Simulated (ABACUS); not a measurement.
## NbRu in ABACUS: the effect of functional

Crystal: NbRu.

```xyz
2
Lattice="2.9388 0.0000 0.0000 0.0000 2.9388 0.0000 0.0000 0.0000 3.3110" Properties=species:S:1:pos:R:3 pbc="T T T"
Ru    1.4694    1.4694    1.6555
Nb    0.0000    0.0000    0.0000
```

The cell isn't the ideal one: volume scaled by 0.94.

Alike in all runs:

| Item | Value |
| --- | --- |
| Program | ABACUS 3.10.1 |
| Task | equation of state |
| Potentials or basis | SG15 ONCV 1.2 PBE |
| Cutoff | 1143 eV |
| Density cutoff | 4572 eV |
| Basis | plane waves |
| k mesh | 6 × 6 × 6 |
| Occupations | fermi-dirac, width 0.05 eV |
| Spin | no spin polarisation |

```tsv
functional	pressure (GPa)
LDA	19.5
PBEsol	?
TPSS	29.4
SCAN	27.2
```

Question: What does the run with functional PBEsol give?

Answer: Pressure 24.3 GPa.

Caveats: the potentials were made for another functional, which shifts forces and pressure.

Time and hardware: 4 timed runs behind this (inputs of 2 atoms) took 8.2 to 26 s of wall time each, on 4 MPI ranks of Intel Xeon 6975P-C (Granite Rapids). The hosts were shared, so the times are rough.
